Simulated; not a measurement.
**ScPt: course of a relaxation**

Level of theory: DFT r2SCAN, scalar-relativistic, plane waves, PAW. (500 eV cutoff, 12×12×12 k-mesh, Gaussian smearing of 0.10 eV, no spin polarisation)

What was changed: uniaxial strain along a, with b, c and atoms relaxed: -1.0 %.

Spin–orbit coupling is left out, which can shift energies with elements as heavy as these.

Command:

```bash
dft run input.yaml --threads 1 --pin off --max-ram 1331MiB --backend cpu --events-out ev --progress --plain --runs-dir out
```

Input:

```yaml
crystal:
  lattice:
    - [3.2515428907, 0.0, 0.0]
    - [0.0, 3.2925977252, 0.0]
    - [0.0, 0.0, 3.2925977252]
  atoms:
    - { symbol: Sc, position: [0.5, 0.5, 0.5] }
    - { symbol: Pt, position: [0.0, 0.0, 0.0] }
basis:
  ecutwfc: 500
kpoints:
  mp_grid: { grid: [12, 12, 12] }
hamiltonian:
  xc: r2scan
scf:
  occupations: { method: gaussian, width: 0.1 }
output:
  forces: true
  stress: true
  eigenvalues: true
relax:
  adjacent_minimum: "off"
  f_tol: 0.008
  max_steps: 40
  cell: { stress_tol: 0.015, fix: [a, angles] }
```

F is the free energy. Steps run on the plane waves of an earlier cell, but the last one, and at times one on the way, on a freshly chosen basis, so a repeated geometry can differ a little in energy. The held parts of the cell keep their stress, so P needn't end at zero.

Steps:

| step | F − F(1) (eV) | largest force component (eV/Å) | V (Å³/atom) | P (GPa) |
| --- | --- | --- | --- | --- |
| 1 | 0.0000 | 0.000 | 17.625 | 0.92 |
| 2 | 0.0009 | 0.000 | 17.857 | -1.07 |
| 3 | -0.0003 | 0.000 | 17.716 | 0.12 |
| 4 | -0.0005 | 0.000 | 17.716 | 0.12 |

Relaxed structure:

```xyz
2
Lattice="3.2515 0.0000 0.0000 0.0000 3.3011 0.0000 0.0000 0.0000 3.3011" Properties=species:S:1:pos:R:3 pbc="T T T"
Sc    1.6258    1.6505    1.6505
Pt    0.0000    0.0000    0.0000
```

Symmetry: P4/mmm, No. 123, tetragonal system. The conventional cell has a = 3.301 Å, b = 3.301 Å, c = 3.252 Å, α = 90.00°, β = 90.00°, γ = 90.00°. Around Sc (site symmetry 4/mmm) lie 8 Pt at 2.84 Å and 6 Sc at 3.25 to 3.30 Å. Pt (site symmetry 4/mmm) is surrounded by 8 Sc at 2.84 Å and 6 Pt at 3.25 to 3.30 Å.

The run converged. The run took roughly 90 core-seconds.